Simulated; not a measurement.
This script for the orbital character of the bands of HgS, space group Fm-3m with the DFT code, driven from Python holds a mistake.

`fatbands_hgs.py`
```python
'''Orbital character of the bands of HgS.'''

from pathlib import Path

import dft as az
import numpy as np
import pandas as pd


def main() -> None:
    vectors = np.array([
        [0.0, 2.790765, 2.790765],
        [2.790765, 0.0, 2.790765],
        [2.790765, 2.790765, 0.0],
    ])
    structure = (
        az.Lattice.of(vectors)
        .atom('Hg', (0.0, 0.0, 0.0))
        .atom('S', (0.5, 0.5, 0.5))
    )

    points = {'K': (0.375, 0.375, 0.75), 'G': (0.0, 0.0, 0.0), 'L': (0.5, 0.5, 0.5), 'W': (0.5, 0.25, 0.75), 'X': (0.5, 0.0, 0.5)}
    calc = (
        structure.calculation()
        .occupations('Fixed')
        .functional('pbesol')
        .scf(max_iterations=80, extra_bands=6)
        .kpoints(3, center='monkhorst-pack')
        .basis(260)
        .band_structure(list(points.values()), intervals=1)
        .fat_bands()
    )
    outcome = calc.run()
    r = outcome.report
    file = Path(outcome.write_results('results')) / 'fatbands.tsv'
    names = file.read_text().splitlines()[0].lstrip('# ').split('\t')
    table = pd.read_csv(file, sep='\t', comment='#', names=names)
    near = table[table.e_minus_ef.abs() < 3]
    for ik, label in enumerate(points):
        print(label)
        for _, row in near[near.ik == ik].iterrows():
            main = row[names[4:]].astype(float).nlargest(2)
            print(f'   band {int(row.band):3d} {row.e_minus_ef:7.3f} eV  ' + ', '.join(f'{k} {v:.2f}' for k, v in main.items()))


if __name__ == '__main__':
    main()
```

```console
$ python fatbands_hgs.py
DeckWarning: basis.ecutwfc = 260 eV is below the records' recommended 420 eV, and the density's cutoff is lower with it unless basis.ecutrho_ratio is high enough to keep the records' density cutoff: compare with a run at a higher cutoff
RunWarning: iter 1: σ=0 fill of 13 bands saw a band overlap (occupied 10.0193 eV > unoccupied 9.2310 eV) — on an unconverged iterate often a transient of an unconverged empty band; one that stands at [...]
RunWarning: the bands overlap at the fill by count (13 filled at each k-point of a channel): the highest filled level, 10.091212 eV at k-index 1, stands 0.8449 eV over the lowest empty one, 9.246285 [...]
K
   band  12  -1.264 eV  s1_l1_3P 0.87, hg0_l2_5D 0.08
   band  13   0.903 eV  hg0_l0_6S 0.46, s1_l1_3P 0.39
G
   band  10  -0.935 eV  s1_l1_3P 0.98, hg0_l1_5P 0.00
   band  11  -0.935 eV  s1_l1_3P 0.98, hg0_l1_5P 0.00
   band  12  -0.935 eV  s1_l1_3P 0.98, hg0_l1_5P 0.00
   band  13  -0.845 eV  hg0_l0_6S 0.65, s1_l0_3S 0.35
L
   band  11   0.365 eV  s1_l1_3P 0.87, hg0_l2_5D 0.12
   band  12   0.365 eV  s1_l1_3P 0.87, hg0_l2_5D 0.12
W
   band  13   2.319 eV  s1_l1_3P 0.56, hg0_l0_6S 0.39
X
   band  11  -2.221 eV  s1_l1_3P 0.96, hg0_l1_5P 0.00
   band  12  -2.221 eV  s1_l1_3P 0.96, hg0_l1_5P 0.00
   band  13  -1.693 eV  hg0_l0_6S 0.92, s1_l0_3S 0.06
```
(Warnings from the package without file and line, shortened.)

The script ran to its end, but the result can't be trusted. Why?

The fault: fixed occupations, though the bands overlap at this level of theory. The change:

```diff
--- before
+++ after
@@ -24,3 +24,3 @@
         structure.calculation()
-        .occupations('Fixed')
+        .occupations('fermi_dirac', width=0.1)
         .functional('pbesol')
```

After the fix:

```console
$ python fatbands_hgs.py
DeckWarning: basis.ecutwfc = 260 eV is below the records' recommended 420 eV, and the density's cutoff is lower with it unless basis.ecutrho_ratio is high enough to keep the records' density cutoff: compare with a run at a higher cutoff
K
   band  12  -1.440 eV  s1_l1_3P 0.87, hg0_l2_5D 0.08
   band  13   0.773 eV  hg0_l0_6S 0.47, s1_l1_3P 0.38
G
   band  10  -1.139 eV  s1_l1_3P 0.98, hg0_l1_5P 0.00
   band  11  -1.139 eV  s1_l1_3P 0.98, hg0_l1_5P 0.00
   band  12  -1.139 eV  s1_l1_3P 0.98, hg0_l1_5P 0.00
   band  13  -0.974 eV  hg0_l0_6S 0.65, s1_l0_3S 0.34
L
   band  11   0.176 eV  s1_l1_3P 0.87, hg0_l2_5D 0.13
   band  12   0.176 eV  s1_l1_3P 0.87, hg0_l2_5D 0.13
W
   band  13   2.158 eV  s1_l1_3P 0.55, hg0_l0_6S 0.40
X
   band  11  -2.404 eV  s1_l1_3P 0.96, hg0_l1_5P 0.00
   band  12  -2.404 eV  s1_l1_3P 0.96, hg0_l1_5P 0.00
   band  13  -1.780 eV  hg0_l0_6S 0.92, s1_l0_3S 0.06
```
(Warnings from the package without file and line.)

Reading the output:
- The settings weren't tested for convergence.
- The cutoff lies under the one recommended for these potentials.
- For a metal this mesh is far too coarse, so the numbers only illustrate the procedure.
- The structure comes from a database of computed cells and needn't be a stable or known phase.
- Gaps and levels are Kohn-Sham values on a finite set of k-points, without spin-orbit coupling.
- Energies are less the Fermi level and bands count from 0. Only the largest channels are printed, equivalent atoms hold more, and in degenerate sets the split between sites is arbitrary; shells that the potentials lack have no channel.
- Run time: 1.9 s on 1 thread of Arm Neoverse N1 (shared host), peak memory 0.36 GiB.

(Lines on the test bed's own set-up are left out of the output.)
